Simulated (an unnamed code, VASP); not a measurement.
**HgSe: VASP and the unnamed code over several settings**

```
Hg Se
1.0
     0.00000    3.05913    3.05913
     3.05913    0.00000    3.05913
     3.05913    3.05913    0.00000
Hg Se
1 1
Direct
  0.00000 0.00000 0.00000
  0.75000 0.75000 0.75000
```

Change from the starting cell: volume scaled by 1.02.

Single points on this cell with VASP 6.6.1 and the unnamed code. Each row is one pair of runs. Alike in all rows: spin: off; k mesh: 8 × 8 × 8; smearing: fermi-dirac, width 0.05 eV; VASP's potentials, cutoff: VASP PAW PBE potentials, release 64 (Hg, Se), 520 eV.

| level | unnamed code's potentials, cutoff | gap on the k mesh at the Fermi level (eV), VASP | gap on the k mesh at the Fermi level (eV), the unnamed code | pressure (GPa), VASP | pressure (GPa), the unnamed code |
| --- | --- | --- | --- | --- | --- |
| PBE | PseudoDojo standard (PBE files), 1170 eV | none | none | 3.8 | 3.4 |
| PBE | unnamed-code PAW, 420 eV | none | none | 3.8 | 3.5 |
| PBE | SPMS NC, 816 eV | none | none | 3.8 | 3.4 |
| PBEsol | unnamed-code PAW, 420 eV | none | none | 0.7 | 0.4 |

Pressure (GPa): the two programs differ by at most 0.35.

A gap of «none» marks a metal or a gap that the smearing closes.

Caveats: the PAW data sets were made with another functional, which shifts forces and pressure a little (VASP); the PAW data sets come from PBE, with cores solved anew for the run's functional, which leaves a small shift of forces and pressure (unnamed code).

Wall times: PBE single point in the unnamed code (3 runs), 2.4 to 12 s each on 1 to 2 threads. Between them, the runs used 1 to 2 threads of various Arm Neoverse and Intel Xeon processors. The hosts were shared, so the times are rough. The unnamed code was a development build.
